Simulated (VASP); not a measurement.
A run of VASP 6.6.1 is set up as follows.

The input INCAR:

```
SYSTEM = Tl3Cl
ALGO = Normal
EDIFF = 1E-6
ENCUT = 520
GGA = PE
ISIF = 2
ISMEAR = 0
LASPH = .TRUE.
LCHARG = .FALSE.
LREAL = .FALSE.
LWAVE = .FALSE.
NELM = 100
PREC = Accurate
SIGMA = 0.02
```

Contents of KPOINTS:

```
k-points
0
G
  6 6 6
  0 0 0
```

Contents of POSCAR:

```
Tl3Cl
1.0
    5.0136800000      0.0000000000      0.0000000000
    0.0000000000      5.0136800000      0.0000000000
    0.0000000000      0.0000000000      5.0136800000
Tl Cl
3 1
Cartesian
    2.5068400000      2.5068400000      0.0000000000
    2.5068400000      0.0000000000      2.5068400000
    0.0000000000      2.5068400000      2.5068400000
    0.0000000000      0.0000000000      0.0000000000
```

Potentials or basis: VASP PAW PBE potentials, release 54 (Tl_d, Cl).

Command:

```console
$ cat potpaw_PBE.54/Tl_d/POTCAR potpaw_PBE.54/Cl/POTCAR > POTCAR
$ mpirun -np 1 vasp_std > vasp.out
```

(1) Estimate the pressure.

(2) Estimate the band gap on the k mesh.

Answers

(1) -0.1 GPa.

(2) none (metal or under the smearing width).

The PBE single point behind this (4 atoms in its input) took 44 s on one MPI rank of Intel Xeon 6975P-C (Granite Rapids). The host was shared, so the time is rough.
